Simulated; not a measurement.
Task: a calculation of the elastic constants of Cs2Se, space group P6_3/mmc, with the Python package of the program (0.2.0). Give the script and its output. Settings: LDA, PAW, the default cutoff (420 eV here), 6×6×4 k-points, fixed occupations.

```
Cs Se
1.0
     6.07074    0.00000    0.00000
    -3.03537    5.25741    0.00000
     0.00000    0.00000    8.21441
Cs Se
4 2
Direct
  0.00000 0.00000 0.00000
  0.00000 0.00000 0.50000
  0.66667 0.33333 0.25000
  0.33333 0.66667 0.75000
  0.66667 0.33333 0.75000
  0.33333 0.66667 0.25000
```

The script, `cs2se_elastic.py`:
```python
"""Stiffness tensor and moduli of Cs2Se."""

import dft
import numpy as np

xtal = (
    dft.Lattice.of((6.070736, 0.0, 0.0), (-3.035368, 5.257412, 0.0), (0.0, 0.0, 8.214411))
    .atom("Cs", (0.0, 0.0, 0.0))
    .atom("Cs", (0.0, 0.0, 0.5))
    .atom("Cs", (2 / 3, 1 / 3, 0.25))
    .atom("Cs", (1 / 3, 2 / 3, 0.75))
    .atom("Se", (2 / 3, 1 / 3, 0.75))
    .atom("Se", (1 / 3, 2 / 3, 0.25))
)

job = (
    xtal.calculation()
    .functional("lda")
    .occupations("fixed")
    .pseudopotentials("paw")
    .kpoints(6, 6, 4)
)
outcome = job.elastic("clamped_ion").run(threads=1, pin="off")
elastic = outcome.elastic

print("C_ij (GPa), Voigt order xx yy zz yz xz xy")
for row in elastic.c_gpa:
    print(" ".join(f"{value:8.1f}" for value in row))
print("smallest eigenvalue of C:", round(elastic.stability.min_eigenvalue_gpa, 1), "GPa; tensor positive definite:", elastic.stability.min_eigenvalue_gpa > 0)
# averaged moduli need a positive definite tensor
if elastic.stability.min_eigenvalue_gpa > 0:
    for name, value in elastic.moduli.to_plain().items():
        print(f"{name:14s} {value:9.3f}")
```

Output of `python cs2se_elastic.py`:
```text
DeckWarning: basis.ecutwfc = 420 eV, auto-derived from the records' recommended cutoffs: set by Cs (normal level)
C_ij (GPa), Voigt order xx yy zz yz xz xy
    23.3      9.4      1.7     -0.0     -0.0      0.0
     9.4     23.3      1.7      0.0      0.0     -0.0
     2.1      2.1      8.3     -0.0     -0.0     -0.0
     0.0     -0.0     -0.0      7.0     -0.0     -0.0
     0.0     -0.0     -0.0      0.0      7.0      0.0
    -0.0      0.0     -0.0     -0.0     -0.0      6.9
smallest eigenvalue of C: 6.9 GPa; tensor positive definite: True
k_voigt_gpa        9.044
k_reuss_gpa        6.339
k_hill_gpa         7.692
g_voigt_gpa        6.953
g_reuss_gpa        6.405
g_hill_gpa         6.679
youngs_gpa        15.539
poisson            0.163
```
(Warnings from the package without file and line.)

Notes:
- The Fermi level of a run with fixed occupations marks the highest occupied state on its mesh, not mid-gap.
- A positive definite tensor excludes instabilities under uniform strain alone; phonons elsewhere in the zone can still be imaginary.
- The cell stands under -2.2 GPa at these settings.
- These are clamped-ion constants: where atoms have free coordinates under strain, the relaxed-ion ones can be far smaller or negative, so this tensor doesn't settle whether the crystal is stable.
- The structure comes from a database of computed cells and needn't be a stable or known phase.
- The constants belong to the cell that was strained; where it wasn't relaxed first it may be under stress.
- Timing: 3.3 min on 1 thread of Arm Neoverse V2, with other jobs on the host, peak memory 0.8 GiB.

(A comment or docstring line of the script was reworded after the run, the code is as it ran.)
